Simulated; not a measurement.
## CuAu under changes of volume

One of the cells (14.556 Å³/atom); the others are scaled copies at fixed shape and fractional positions:

```
Au Cu
1.0
     2.81075    0.00000    0.00000
     0.00000    2.81075    0.00000
     0.00000    0.00000    3.68500
Au Cu
1 1
Direct
  0.00000 0.00000 0.00000
  0.50000 0.50000 0.50000
```

```yaml
Program: an electronic-structure code
Functional: r2SCAN
Potentials_or_basis: all-electron LAPW, scalar-relativistic
Cutoff: 271 eV (chosen from the basis error)
Basis_error_allowed: 0.001 eV/atom
k_mesh: 9 × 9 × 7
Occupations: fermi-dirac, width 0.05 eV
Spin: no spin polarisation
```

| volume (Å³/atom) | energy over the lowest point (meV/atom) | pressure (GPa) |
| --- | --- | --- |
| 13.683 | ? | ? |
| 13.974 | 10.95 | 6.8 |
| 14.265 | 2.21 | 3.0 |
| 14.556 | 0.00 | -0.4 |
| 14.847 | 3.52 | -3.3 |
| 15.139 | 12.03 | -5.9 |
| 15.430 | 24.90 | -8.2 |

Question: What does the run at 13.683 Å³/atom give?

Answer: Energy over the lowest point 27.16 meV/atom; pressure 11.2 GPa.

Worked out: A Birch-Murnaghan fit of order 3 (a polynomial in V^(-2/3)) to the other rows has its minimum at 14.52 Å³/atom with B0 = V·E''(V) = 159 GPa and B' = 5.7 at fixed shape and positions, which overstates the stiffness. It gives 27.16 meV/atom at 13.683 Å³/atom, against the run's 27.16, and -dE/dV = 11.2 GPa, against 11.2.

Energies are extrapolated to zero smearing.

Time and hardware: 7 timed runs behind this (r2SCAN single point; inputs of 2 atoms) took 27 to 34 s of wall time each (median 31 s), on one thread of Arm Neoverse V2. Launch command: `dft run input.yaml --threads 1 --pin off --max-ram 3072MiB --backend cpu --events-out ev --progress --plain --runs-dir out`. The hosts were shared with other jobs. The program was a development build.
